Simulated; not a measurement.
Crystal: MgSe.

```xyz
4
Lattice="4.2215 0.0000 0.0000 -2.1107 3.6559 0.0000 0.0000 0.0000 6.8167" Properties=species:S:1:pos:R:3 pbc="T T T"
Se    0.0000    2.4373    2.5678
Se    2.1107    1.2186    5.9761
Mg    0.0000    2.4373    6.8052
Mg    2.1107    1.2186    3.3969
```

The cell comes from a database or a generator and needn't be the stable form of this composition.

Base run:

* Program: an electronic-structure code
* Functional: LDA
* Potentials or basis: all-electron LAPW, scalar-relativistic
* Cutoff: 205 eV (chosen from the basis error)
* Basis error allowed: 0.002 eV/atom
* k mesh: 7 × 7 × 4
* Occupations: fermi-dirac, width 0.05 eV
* Spin: no spin polarisation

Its results: band gap on the k mesh 2.39 eV, direct; pressure -1.8 GPa; largest force 0.008 eV/Å.

Task: The run is repeated on the same cell with these changes: functional from LDA to PBEsol. What comes out?

Result: Band gap on the k mesh 2.52 eV, direct; pressure -0.3 GPa; largest force 0.012 eV/Å.

PBEsol binds less tightly than LDA, so the same cell stands under more pressure.

Wall time of the runs with 4 atoms in the input: LDA band structure, 18 s; PBEsol band structure, 18 s. They ran on 2 threads of Arm Neoverse V2. This isn't a like-for-like benchmark. The hosts were shared, so the times are rough. The program was a development build.
